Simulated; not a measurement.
Si₂Mo: a jump of Pb

Level of theory: DFT PBE, scalar-relativistic, plane waves, PAW. Run with 420 eV cutoff, 4×4×3 k-mesh, shifted by half a step, Gaussian smearing of 0.10 eV, no spin polarisation.

Host crystal, relaxed:

```
CELL_PARAMETERS angstrom
-1.60842 1.60842 3.93651
1.60842 -1.60842 3.93651
1.60842 1.60842 -3.93651
ATOMIC_POSITIONS crystal
Si 0.33510 0.33510 0.00000
Si 0.66490 0.66490 0.00000
Mo 0.00000 0.00000 0.00000
```

In a supercell of 24 host sites, Pb trades places with a neighbouring Si vacancy, moving 2.31 Å between the relaxed ends. Climbing-image nudged elastic band at fixed cell with images 0 (start) to 6 (end), the path measured over all atoms, converged to 0.05 eV/Å; the order of the saddle wasn't checked, and the small cell leaves errors of about a tenth of an eV.

Supercell rows in host cell vectors: 0 2 2; 2 0 2; 1 1 0. Pb was set at (0.335, 0.335, 0.000) of the host cell.

At the relaxed start Pb has 4 Mo at 2.69 Å, 1 Mo at 2.78 Å, 4 Si at 2.79 Å.

Spin-orbit coupling is left out, which matters for the bands and energies of heavy elements.

(1) How high is the barrier, and where does the atom pass?

## Answers

(1) 1.38 eV at image 3, where Pb has 4 Mo at 2.52 Å.

Cost: 1 run of about 37 core-minutes, on AMD EPYC 7R43 (Zen 3) (shared hosts).